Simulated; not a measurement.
# YN: what symmetry allows forces and stress to be

```xyz
2
Lattice="-0.1059 2.6205 2.6205 2.5146 0.0000 2.5146 2.5146 2.5146 0.0000" Properties=species:S:1:pos:R:3 pbc="T T T"
Y     0.0175   -0.0175   -0.0175
N     3.6749    3.8688    3.8688
```

Theory: DFT PBE, scalar-relativistic, plane waves, PAW.

Plane waves to 420 eV, a k mesh through Γ of 10×10×10 on the computed 2-atom cell and Gaussian smearing (0.02 eV); no spin polarisation.

This distorted cell has space group R3m, with 6 operations.

Problem. Without a calculation: in which directions can each atom feel a force?

Solution. A force must be left unchanged by every operation that keeps its atom in place, so it lies in the space that those operations leave fixed. Atoms that the group maps onto each other feel forces of one size.
```
atom site symmetry operations at the site equivalent to atom allowed force (Cartesian)
  Y1             3m                       6                   1  along (0.58, -0.58, -0.58)
  N2             3m                       6                   2  along (0.58, -0.58, -0.58)
```

That leaves 2 independent force components of 6, tied by 1 condition that the forces sum to zero, so 1 remains. A relaxation in this cell that keeps the symmetry moves the atoms in these directions alone.

Problem. And the stress tensor?

Solution. It must be invariant under the point group, which leaves 2 independent components: xx = yy, xx = zz, yy = zz, xz = xy. Further linear relations between components hold in this frame.

Problem. Do the computed values obey this?

Solution. Yes. Forces (eV/Å):
```
Y1  -0.646  0.646  0.646
N2   0.646 -0.646 -0.646
```

Stress (GPa, compression positive, xx yy zz yz xz xy): 12.59 12.59 12.59 -5.02 5.02 5.02. The program imposes the same operations on density, forces and stress, so this confirms the analysis and is no independent test of the calculation.

This zinc-blende form isn't the usual stable structure of the compound.

Run time: the PBE single point behind this (2 atoms in its input) took 11 s of wall time on one thread (processor not recorded). Command: `dft run input.yaml --threads 1 --pin off --max-ram 1331MiB --backend cpu --events-out ev --progress --plain --runs-dir out`. The program was a development build.
